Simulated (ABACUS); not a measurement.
The system is CaF2 (Fluorite).

```
Ca F
1.0
     0.00000    2.73100    2.73100
     2.73100    0.00000    2.73100
     2.73100    2.73100    0.00000
Ca F
1 2
Direct
  0.00000 0.00000 0.00000
  0.75000 0.75000 0.75000
  0.25000 0.25000 0.25000
```

* Program: ABACUS 3.10.1
* Task: single point
* Functional: PBE
* Potentials or basis: PseudoDojo NC SR 0.4.1 PBE standard
* Cutoff: 1143 eV
* Density cutoff: 4572 eV
* Basis: plane waves
* k mesh: 8 × 8 × 8
* Occupations: fermi-dirac, width 0.05 eV
* Spin: no spin polarisation

On this cell: pressure 1.9 GPa; largest force zero by symmetry; band gap on the k mesh 7.33 eV, indirect (least direct gap 7.59 eV).

The same run follows on a disturbed copy (atoms moved at random, drawn with an rms of 0.05 Å):

```
Ca F
1.0
     0.00000    2.73100    2.73100
     2.73100    0.00000    2.73100
     2.73100    2.73100    0.00000
Ca F
1 2
Direct
  0.01836 0.99261 0.98939
  0.74299 0.75433 0.75807
  0.25247 0.23975 0.24184
```

Problem. What changes?

Solution. The energy moves by +7.8 meV/atom; pressure 2.2 GPa; largest force 0.402 eV/Å; band gap on the k mesh 7.30 eV, indirect (least direct gap 7.56 eV).

Forces in eV/Å, atoms in the order of the input:
```
Ca   0.165 -0.151 -0.209
F   -0.396  0.024  0.062
F    0.231  0.126  0.146
```

Stress tensor (GPa, compression positive):
```
2.31 0.04 0.04
0.04 2.15 0.92
0.04 0.92 2.12
```

A k mesh can miss the band edges.

Run times: of two timed runs behind this (PBE single point; inputs of 3 atoms), the shorter took 11 s of wall time and the longer 73 s, on 4 MPI ranks of Intel Xeon Platinum 8488C (Sapphire Rapids). Launch command: `OMP_NUM_THREADS=1 mpirun -np 4 abacus > log`. The hosts were shared with other jobs.
